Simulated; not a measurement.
# Ni: checking an input

The cell (1 atom) is Ni as an experimental structure (space group Fm-3m). Source: COD entry 9012986, which need not be the ambient phase.

All numbers below come from an electronic-structure code, DFT, PBE, PAW, plane waves, scalar-relativistic.

```yaml
crystal:
  lattice:
    - [0.0, 1.76775, 1.76775]
    - [1.76775, 0.0, 1.76775]
    - [1.76775, 1.76775, 0.0]
  atoms:
    - { symbol: Ni, position: [0.0, 0.0, 0.0] }
hamiltonian:
  xc: pbe
  pseudopotentials: { kind: paw }
basis:
  ecutwfc: "420 ev/atom"
kpoints:
  mp_grid: { grid: [12, 12, 12] }
scf:
  occupations: { method: fermi_dirac, width: 0.1 }
  lower_state_search: "off"
output:
  forces: true
  stress: true
```

Spin is off, though the compound may be magnetic.

The run was started with:
```sh
dft run input.yaml --threads 2 --pin off --max-ram 5120MiB --backend cpu --events-out ev --progress --plain --runs-dir out
```

Machine: 2 threads of Arm Neoverse V1, on a shared host.

Q: Does the program run this input?

A: No, it refuses it: YAML parse error: error: line 12 column 12: unknown unit factor `ev/atom` [...]

Q: What has to change?

A: The fault: cutoff in an unknown unit. The cutoff is an energy, such as 420 eV. Without it the same cell converges in 6 iterations, with no gap on the k-mesh.
